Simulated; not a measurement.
# NaGdSe2 (R-3m): notebook

One crystal, NaGdSe2, is run at these levels: LDA; tasks: single point, equation of state.

All numbers are computed with an electronic-structure code; they aren't measurements. Logs are shortened: lines on timing, memory, paths and dates and some standing lists are left out, and cuts for length are marked.

### Step 1. The structure

Symmetry: R-3m, No. 166, trigonal system. Conventional cell: a = 4.171 Å, b = 4.171 Å, c = 20.737 Å, α = 90.00°, β = 90.00°, γ = 120.00°. Gd (site symmetry -3m) is surrounded by 6 Se at 2.90 Å. Se (site symmetry 3m) is surrounded by 3 Gd at 2.90 Å and 3 Na at 3.03 Å. Around Na (site symmetry -3m) lie 6 Se at 3.03 Å.

The cell comes from a database or a generator and needn't be the stable form of this composition.

### Step 2. Single point, LDA, collinear spin, ferromagnetic start, 24.47 Å³/atom (volume scaled by 0.94)

File input.yaml:

```yaml
crystal:
  lattice:
    - [2.0427836009, 1.1794016619, 6.7712374897]
    - [-2.0427836009, 1.1794016619, 6.7712374897]
    - [0.0, -2.3588033238, 6.7712374897]
  atoms:
    - { symbol: Gd, position: [0.0, 0.0, 0.0], spin: 7.0 }
    - { symbol: Se, position: [0.25546619, 0.25546619, 0.25546619] }
    - { symbol: Se, position: [0.74453381, 0.74453381, 0.74453381] }
    - { symbol: Na, position: [0.5, 0.5, 0.5] }
hamiltonian:
  xc: lda
  pseudopotentials: { kind: paw }
magnetization:
  spin_polarized: true
kpoints:
  mp_grid: { grid: [8, 8, 8] }
scf:
  occupations: { method: fermi_dirac, width: 0.05 }
output:
  forces: true
  stress: true
  eigenvalues: true
  write_density: true
  write_potential: true
  elf: true
  volumetric_format: npy
```

Potentials or basis: built-in PAW.

Started as:

```
$ dft run input.yaml --threads 2 --pin off --max-ram 5632MiB --backend cpu --events-out ev --progress --plain --runs-dir out
```

The program printed:

```text
Warning: RAYON_NUM_THREADS=2 ignored (pool sized by the plan → 2); use --threads N
basis.fft_grid_basis auto: the FFT boxes are laid along the combinations [[1, -1, 0], [0, 1, 0], [0, -1, 1]] of the cell's own vectors, 4.086, 7.170 and 4.086 Å long. The dense box has 30×48×30 points. Along the cell's own vectors, as sized, it would have 48×48×48, 2.56 times as many. Of the 12 symmetry operations that the crystal satisfies within crystal.symmetry.tolerance (time reversal apart; of a slab, those that keep its plane) the dense box along the cell's own vectors carries 12, and the one as laid loses 8 of those. basis.fft_grid_basis: typed keeps the cell's own vectors: state it where this run's energies or levels are differenced outside the engine with another run's, or held beside a run that keeps those vectors. Those combinations have planes normal to reciprocal vector 3, as the cell's own vectors have. Each planar average written beside output.write_density, output.write_potential has a row for each plane of the box: 30. The volumetric files lie along those combinations, not along the cell's own vectors: a cube or XSF file states them, and fields.json those of NumPy files.
Engine: dft, x86_64-unknown-linux-gnu
Pseudopotentials: kind: paw
Pseudopotential: Gd, paw, valence charge 18, recommended cutoff 420 eV (normal), Gd.paw
Pseudopotential: Se, paw, valence charge 16, recommended cutoff 420 eV (normal), Se.paw
Pseudopotential: Na, paw, valence charge 9, recommended cutoff 420 eV (normal), Na.paw
Functional definition: SPW92
  exchange = slater_x
  correlation = pw_c
Crystal: 4 atoms, lattice volume = 97.882 Å³
Basis set: ecut = 420 eV, 1901 PW (Γ), FFT grids on a1−a2, a2, −a2+a3
Bands: 40, of which v1, the nominal top of the filled ones, is band 30 counted from 1 (29 counted from 0)
Symmetry: 12 space group operations
Space group: R-3m (ITA 166), of the structure as read, at distance tolerance 4.6e-5 Å
Magnetic group: BNS 166.97 (UNI 1327), of the structure as read, at distance tolerance 4.6e-5 Å
k-points: 65 of 512
Non-local potential: Gd, projectors of the file, l = 0: 3, l = 1: 2, l = 2: 2, l = 3: 3
Non-local potential: Se, projectors of the file, l = 0: 2, l = 1: 2, l = 2: 3, l = 3: 1
Non-local potential: Na, projectors of the file, l = 0: 3, l = 1: 2, l = 2: 1
PAW form: soft (Blöchl's): semilocal exchange-correlation on the pseudo side does not see the compensation charge
PAW frozen core: Gd, regenerated for the run's functional, and the local potential with it (the file was generated under x = pbe(κ = 0.804, μ = 0.2195149727645171), c = pbe(β = 0.06672455060314922))
PAW frozen core: Se, regenerated for the run's functional, and the local potential with it (the file was generated under x = pbe(κ = 0.804, μ = 0.2195149727645171), c = pbe(β = 0.06672455060314922))
PAW frozen core: Na, regenerated for the run's functional, and the local potential with it (the file was generated under x = pbe(κ = 0.804, μ = 0.2195149727645171), c = pbe(β = 0.06672455060314922))
PAW one-centre angular grid: Gd, 590 points (default); XC on 64 Gauss nodes
[... 21 lines left out ...]
SCF iter  13: F=-21366.843597 eV  HF=-21366.843597 eV  |F-HF|=1.33e-8  |Δ(HF+E_count)|=   7.07e-8  Δρ=1.89e-6 (↑1.38e-6 ↓1.89e-6)  dr2=1.83e-8  dr2_m=2.48e-10  M=7.000 μB ∫|m|=7.030 μB  ethr=1.69e-10  ⟨swp⟩=14.3  Hψ=36027  notcnv=0
SCF 1 converged in 13 iterations: F = -21366.843597 eV  dr2 = 1.83e-8
SCF converged after 13 iterations
Magnetization: 7.0000 μB (33.0000 up, 26.0000 down)
Absolute magnetization: 7.0298 μB (∫|ρ↑−ρ↓|, with the PAW one-centre terms)
Spin contamination: 0.0105 ħ² per cell (⟨S²⟩ above its minimum at these occupations)
Per-site moments (μB) at R_I (Å): [(6.884906202148809, 1.171525552855405), (-0.00042274910181471507, 1.1715255528554054), (-0.00042274910181484913, 1.171525552855405), (-0.0009285397072835794, 1.2249111390444098)]
Free energy (F): -21366.843597 eV
Harris-Foulkes:  -21366.843597 eV  (|F-HF|=1.33e-8)
Internal energy: -21366.843596 eV  (E = F + TS)
E sigma→0 (E₀):  -21366.843597 eV
Entropy (-TS):   -0.000001 eV (-0.000 meV/atom)
Fermi energy:    8.569885 eV
--- Per-component energies (eV) ---
  E_band       = -994.341763
  E_kinetic    = 766.832374
  E_local      = -8434.771705  (includes V_loc(G=0)·N_el)
  E_nonlocal   = -766.093347
  E_hartree    = 3831.997625
  E_xc         = -479.742548
  E_vxc        = -503.107789  (∫ρ·V_xc dr)
  E_paw        = -10144.250546  (= ΣΔE_a)
  E_vpaw       = 278.801856  (= ΣTr[D̂ρ^β])
  E_aug_tail   = -0.001215  (compensation charges beyond the density's cutoff)
  E_ewald      = -6146.668882
  E_core_change = 5.854648  (= ΣΔE_core)
  E_smearing   = -0.000001  (= −TS)
  E_closure    = 0.000000  (closes the sum)
  Σ components = -21366.843597   (vs F -21366.843597, Δ=0.00e0)
--- Forces (eV/Å), atoms counted from 1 ---
  atom   1  Gd    -0.00000000     0.00000000     0.00000000
  atom   2  Se    -0.00000000     0.00000000    -0.03678037
  atom   3  Se     0.00000000    -0.00000000     0.03678037
  atom   4  Na     0.00000000     0.00000000     0.00000000
  max |Σ_I F_I| component: 2.10e-30 eV/Å
--- Stress (GPa, compression-positive) ---
       -0.069265       0.000000       0.000000
        0.000000      -0.069265       0.000000
        0.000000       0.000000      -0.249523
  P = ⅓ Tr σ = -0.1294 GPa (-1.294 kbar)
--- Band table (eV; the first three rows and the last of 130) ---
  k-point 0 ↑: bands = ["-42.3351", "-38.3316", "-38.3316", "-38.3316", "-38.3316", "-38.3261", "-38.3260", "-38.3244", "-38.3244", "-38.3243", "-38.3243", "-36.0679", "-14.8535", "-14.8439", "-14.8439", "-13.6312", "-13.4670", "-13.4670", "-4.2865", "-3.3712", "4.1964", "4.3713", "4.3713", "4.3863", "4.4240", "4.4552", "4.4552", "4.4956", "6.0847", "6.0847", "7.9445", "8.0716", "8.0716", "10.6824", "10.6824", "11.0826", "11.1449", "12.7080", "13.3160", "13.3160"]
  k-point 1 ↑: bands = ["-42.3351", "-38.3318", "-38.3316", "-38.3316", "-38.3316", "-38.3260", "-38.3260", "-38.3244", "-38.3244", "-38.3243", "-38.3243", "-36.0663", "-14.8527", "-14.8461", "-14.8444", "-13.6215", "-13.5043", "-13.4743", "-4.1721", "-3.4000", "4.3173", "4.3656", "4.3790", "4.3988", "4.4263", "4.4537", "4.4817", "4.5245", "5.8771", "6.1443", "7.2325", "7.8141", "7.9283", "10.5966", "11.0569", "11.1960", "11.9505", "12.5258", "13.2647", "14.0549"]
  k-point 2 ↑: bands = ["-42.3349", "-38.3323", "-38.3317", "-38.3316", "-38.3315", "-38.3260", "-38.3259", "-38.3244", "-38.3244", "-38.3243", "-38.3242", "-36.0624", "-14.8516", "-14.8507", "-14.8456", "-13.6038", "-13.5865", "-13.4917", "-3.9024", "-3.4502", "4.3523", "4.3817", "4.3969", "4.4210", "4.4326", "4.4515", "4.4556", "4.9041", "5.6395", "5.9723", "6.2217", "7.4379", "7.5236", "10.3049", "11.6170", "11.7289", "12.5153", "13.3341", "13.7283", "14.2806"]
  k-point 64 ↓: bands = ["-42.3357", "-38.3323", "-38.3323", "-38.3323", "-38.3323", "-38.3264", "-38.3264", "-38.3255", "-38.3255", "-38.3254", "-38.3254", "-33.1800", "-14.8534", "-14.8443", "-14.8443", "-11.5657", "-11.3221", "-11.3221", "-4.0708", "-3.4783", "5.2873", "5.9452", "6.3372", "6.3372", "7.5054", "7.5054", "9.2930", "9.3955", "9.3955", "9.4846", "9.6110", "9.7975", "9.7975", "11.2967", "11.3892", "11.3892", "13.1570", "13.7754", "13.9789", "13.9789"]
```

v_z.tsv:

```text
# z_ang	v_es[eV]	v_tot_up[eV]	v_tot_dn[eV]
# format = dft-planar-average/11
# xc	lda
# density_cutoff_ev	1680
# datasets	Gd=:simpson_from_first_knot:soft:shift=-1950392	Se=:simpson_from_first_knot:soft:shift=-2261459	Na=:simpson_from_first_knot:soft:shift=-1998044
# lattice	2.042783601	1.179401662	6.771237490
# lattice	-2.042783601	1.179401662	6.771237490
# lattice	0.000000000	-2.358803324	6.771237490
# sites	4
# site	64	0.000000000	0.000000000	0.000000000
# site	34	0.000000000	0.000000000	5.189466729
# site	34	0.000000000	0.000000000	15.124245740
# site	11	0.000000000	0.000000000	10.156856235
0.000000	4.088733e0	-6.428164e0	-6.298221e0
0.239011	4.061930e0	-6.425683e0	-6.296265e0
0.478022	4.065805e0	-6.333588e0	-6.205674e0
0.717033	4.234909e0	-6.021922e0	-5.896364e0
0.956044	4.593563e0	-5.480543e0	-5.358351e0
1.195055	5.099139e0	-4.771406e0	-4.654538e0
[... 22 lines left out ...]
6.692307	4.065805e0	-6.333588e0	-6.205674e0
6.931318	4.061930e0	-6.425683e0	-6.296265e0
```

Wall time 55 s (2 threads of Intel Xeon at 2.50GHz (Skylake/Cascade Lake), shared host); peak memory 0.69 GiB.

What came out:

- Free energy: -21366.8436 eV
- Pressure: -0.1 GPa
- Largest force: 0.037 eV/Å
- Band gap on the k mesh: 1.22 eV, indirect (least direct gap 1.24 eV)
- Net moment: 7.00 μB per cell
- Absolute moment: 7.03 μB per cell
- Site moments: Gd +6.88; Se -0.00; Na -0.00 μB

Caveat: spin-orbit coupling is left out, which moves the levels of the heavy elements; a cell with one magnetic atom can't hold antiferromagnetic order, which such compounds often take; without U or exact exchange the f levels are misplaced, which can shift volumes; the PAW data sets come from PBE, with cores solved anew for the run's functional, which leaves a small shift of forces and pressure.

### Step 3. Single point, LDA, collinear spin, ferromagnetic start, 24.99 Å³/atom (volume scaled by 0.96)

input.yaml, as its differences from that of step 2:

```diff
@@ -2,5 +2,5 @@
   lattice:
-    - [2.0427836009, 1.1794016619, 6.7712374897]
-    - [-2.0427836009, 1.1794016619, 6.7712374897]
-    - [0.0, -2.3588033238, 6.7712374897]
+    - [2.0571698749, 1.187707581, 6.8189238319]
+    - [-2.0571698749, 1.187707581, 6.8189238319]
+    - [0.0, -2.3754151621, 6.8189238319]
   atoms:
```

Potentials or basis: built-in PAW.

Started as:

```
$ dft run input.yaml --threads 2 --pin off --max-ram 5632MiB --backend cpu --events-out ev --progress --plain --runs-dir out
```

It took 52 s on 2 threads of Intel Xeon at 2.50GHz (Skylake/Cascade Lake), shared host; peak memory 0.7 GiB.

The run converged. Its results:

| Quantity | Value |
| --- | --- |
| Free energy | -21366.8341 eV |
| Pressure | -1.3 GPa |
| Largest force | 0.081 eV/Å |
| Band gap on the k mesh | 1.19 eV, indirect (least direct gap 1.21 eV) |
| Net moment | 7.00 μB per cell |
| Absolute moment | 7.03 μB per cell |
| Site moments | Gd +6.89; Se -0.00; Na -0.00 μB |

Caveat: spin-orbit coupling is left out, which moves the levels of the heavy elements; a cell with one magnetic atom can't hold antiferromagnetic order, which such compounds often take; without U or exact exchange the f levels are misplaced, which can shift volumes; the PAW data sets come from PBE, with cores solved anew for the run's functional, which leaves a small shift of forces and pressure.

### Step 4. Single point, LDA, collinear spin, ferromagnetic start, 25.51 Å³/atom (volume scaled by 0.98)

input.yaml, as its differences from that of step 3:

```diff
@@ -2,5 +2,5 @@
   lattice:
-    - [2.0571698749, 1.187707581, 6.8189238319]
-    - [-2.0571698749, 1.187707581, 6.8189238319]
-    - [0.0, -2.3754151621, 6.8189238319]
+    - [2.0713577017, 1.1958989266, 6.8659523789]
+    - [-2.0713577017, 1.1958989266, 6.8659523789]
+    - [0.0, -2.3917978534, 6.8659523789]
   atoms:
@@ -23,5 +23 @@
   eigenvalues: true
-  write_density: true
-  write_potential: true
-  elf: true
-  volumetric_format: npy
```

Started as:

```
$ dft run input.yaml --threads 2 --pin off --max-ram 5632MiB --backend cpu --events-out ev --progress --plain --runs-dir out
```

Wall time 42 s (2 threads of Intel Xeon at 2.50GHz (Skylake/Cascade Lake), shared host); peak memory 0.69 GiB.

It converged, with:

| Property | Result |
| --- | --- |
| Free energy | -21366.8102 eV |
| Pressure | -2.4 GPa |
| Largest force | 0.191 eV/Å |
| Band gap on the k mesh | 1.16 eV, indirect (least direct gap 1.17 eV) |
| Net moment | 7.00 μB per cell |
| Absolute moment | 7.03 μB per cell |
| Site moments | Gd +6.89; Se -0.00; Na -0.00 μB |

Caveat: spin-orbit coupling is left out, which moves the levels of the heavy elements; a cell with one magnetic atom can't hold antiferromagnetic order, which such compounds often take; without U or exact exchange the f levels are misplaced, which can shift volumes; the PAW data sets come from PBE, with cores solved anew for the run's functional, which leaves a small shift of forces and pressure.

### Step 5. Single point, LDA, collinear spin, ferromagnetic start, 26.03 Å³/atom

input.yaml, as its differences from that of step 4:

```diff
@@ -2,5 +2,5 @@
   lattice:
-    - [2.0713577017, 1.1958989266, 6.8659523789]
-    - [-2.0713577017, 1.1958989266, 6.8659523789]
-    - [0.0, -2.3917978534, 6.8659523789]
+    - [2.0853537864, 1.2039795699, 6.9123453563]
+    - [-2.0853537864, 1.2039795699, 6.9123453563]
+    - [0.0, -2.4079591399, 6.9123453563]
   atoms:
```

Started as:

```
$ dft run input.yaml --threads 2 --pin off --max-ram 5632MiB --backend cpu --events-out ev --progress --plain --runs-dir out
```

Run time: 42 s. Hardware: 2 threads of Intel Xeon at 2.50GHz (Skylake/Cascade Lake), shared host; peak memory 0.7 GiB.

It converged, with:

```
Free energy            : -21366.7734 eV
Pressure               : -3.3 GPa
Largest force          : 0.292 eV/Å
Band gap on the k mesh : 1.13 eV, indirect (least direct gap 1.14 eV)
Net moment             : 7.00 μB per cell
Absolute moment        : 7.03 μB per cell
Site moments           : Gd +6.89; Se -0.00; Na -0.00 μB
```

Caveat: spin-orbit coupling is left out, which moves the levels of the heavy elements; a cell with one magnetic atom can't hold antiferromagnetic order, which such compounds often take; without U or exact exchange the f levels are misplaced, which can shift volumes; the PAW data sets come from PBE, with cores solved anew for the run's functional, which leaves a small shift of forces and pressure.

### Step 6. Single point, LDA, collinear spin, ferromagnetic start, 26.55 Å³/atom (volume scaled by 1.02)

input.yaml, as its differences from that of step 5:

```diff
@@ -2,5 +2,5 @@
   lattice:
-    - [2.0853537864, 1.2039795699, 6.9123453563]
-    - [-2.0853537864, 1.2039795699, 6.9123453563]
-    - [0.0, -2.4079591399, 6.9123453563]
+    - [2.0991644789, 1.2119531769, 6.958123812]
+    - [-2.0991644789, 1.2119531769, 6.958123812]
+    - [0.0, -2.4239063539, 6.958123812]
   atoms:
@@ -23 +23,5 @@
   eigenvalues: true
+  write_density: true
+  write_potential: true
+  elf: true
+  volumetric_format: npy
```

Potentials or basis: built-in PAW.

Started as:

```
$ dft run input.yaml --threads 2 --pin off --max-ram 5632MiB --backend cpu --events-out ev --progress --plain --runs-dir out
```

Wall time 53 s (2 threads of Intel Xeon at 2.50GHz (Skylake/Cascade Lake), shared host); peak memory 0.71 GiB.

It converged, with:

```
Free energy            : -21366.7250 eV
Pressure               : -4.1 GPa
Largest force          : 0.386 eV/Å
Band gap on the k mesh : 1.09 eV, indirect (least direct gap 1.10 eV)
Net moment             : 7.00 μB per cell
Absolute moment        : 7.03 μB per cell
Site moments           : Gd +6.90; Se +0.00; Na -0.00 μB
```

Caveat: spin-orbit coupling is left out, which moves the levels of the heavy elements; a cell with one magnetic atom can't hold antiferromagnetic order, which such compounds often take; without U or exact exchange the f levels are misplaced, which can shift volumes; the PAW data sets come from PBE, with cores solved anew for the run's functional, which leaves a small shift of forces and pressure.

### Step 7. Single point, LDA, collinear spin, ferromagnetic start, 27.07 Å³/atom (volume scaled by 1.04)

input.yaml, as its differences from that of step 6:

```diff
@@ -2,5 +2,5 @@
   lattice:
-    - [2.0991644789, 1.2119531769, 6.958123812]
-    - [-2.0991644789, 1.2119531769, 6.958123812]
-    - [0.0, -2.4239063539, 6.958123812]
+    - [2.112795799, 1.2198232233, 7.0033077002]
+    - [-2.112795799, 1.2198232233, 7.0033077002]
+    - [0.0, -2.4396464466, 7.0033077002]
   atoms:
@@ -23,5 +23 @@
   eigenvalues: true
-  write_density: true
-  write_potential: true
-  elf: true
-  volumetric_format: npy
```

Started as:

```
$ dft run input.yaml --threads 2 --pin off --max-ram 5632MiB --backend cpu --events-out ev --progress --plain --runs-dir out
```

Wall time 44 s (2 threads of Intel Xeon at 2.50GHz (Skylake/Cascade Lake), shared host); peak memory 0.71 GiB.

Results (log left out):

```
Free energy            : -21366.6662 eV
Pressure               : -4.9 GPa
Largest force          : 0.474 eV/Å
Band gap on the k mesh : 1.06 eV, indirect (least direct gap 1.07 eV)
Net moment             : 7.00 μB per cell
Absolute moment        : 7.03 μB per cell
Site moments           : Gd +6.90; Se +0.00; Na -0.00 μB
```

Caveat: spin-orbit coupling is left out, which moves the levels of the heavy elements; a cell with one magnetic atom can't hold antiferromagnetic order, which such compounds often take; without U or exact exchange the f levels are misplaced, which can shift volumes; the PAW data sets come from PBE, with cores solved anew for the run's functional, which leaves a small shift of forces and pressure.

### Step 8. Single point, LDA, collinear spin, ferromagnetic start, 27.59 Å³/atom (volume scaled by 1.06)

input.yaml, as its differences from that of step 7:

```diff
@@ -2,5 +2,5 @@
   lattice:
-    - [2.112795799, 1.2198232233, 7.0033077002]
-    - [-2.112795799, 1.2198232233, 7.0033077002]
-    - [0.0, -2.4396464466, 7.0033077002]
+    - [2.1262534599, 1.2275930074, 7.0479159583]
+    - [-2.1262534599, 1.2275930074, 7.0479159583]
+    - [0.0, -2.4551860149, 7.0479159583]
   atoms:
```

Started as:

```
$ dft run input.yaml --threads 2 --pin off --max-ram 5632MiB --backend cpu --events-out ev --progress --plain --runs-dir out
```

Run time: 46 s. Hardware: 2 threads of Intel Xeon at 2.50GHz (Skylake/Cascade Lake), shared host; peak memory 0.71 GiB.

The run converged. Its results:

```yaml
Free_energy: -21366.5982 eV
Pressure: -5.6 GPa
Largest_force: 0.555 eV/Å
Band_gap_on_the_k_mesh: 1.02 eV, indirect (least direct gap 1.03 eV)
Net_moment: 7.00 μB per cell
Absolute_moment: 7.02 μB per cell
Site_moments: Gd +6.90; Se +0.00; Na -0.00 μB
```

Caveat: spin-orbit coupling is left out, which moves the levels of the heavy elements; a cell with one magnetic atom can't hold antiferromagnetic order, which such compounds often take; without U or exact exchange the f levels are misplaced, which can shift volumes; the PAW data sets come from PBE, with cores solved anew for the run's functional, which leaves a small shift of forces and pressure.

### Step 9. Equation of state, LDA, collinear spin, ferromagnetic start

Potentials or basis: built-in PAW.

No new run: the results of the series are fitted here.

Results:

| Property | Result |
| --- | --- |
| Equilibrium volume | 24.42 Å³/atom (rough: see the caveat) |
| Bulk modulus at fixed shape and positions | 59 GPa (rough) |

Energy against volume, from the lowest point:
```
volume (Å³/atom)  energy (meV/atom)
          24.471               0.00
          24.991               2.37
          25.512               8.34
          26.032              17.55
          26.553              29.65
          27.074              44.35
          27.594              61.35
```

Caveat: the minimum lies near or beyond the end of the volumes run; the cell was scaled at fixed shape and fractional positions, which overstates the stiffness of a crystal with free parameters, most of all of layers and chains; spin-orbit coupling is left out, which moves the levels of the heavy elements; without U or exact exchange the f levels are misplaced, which can shift volumes.
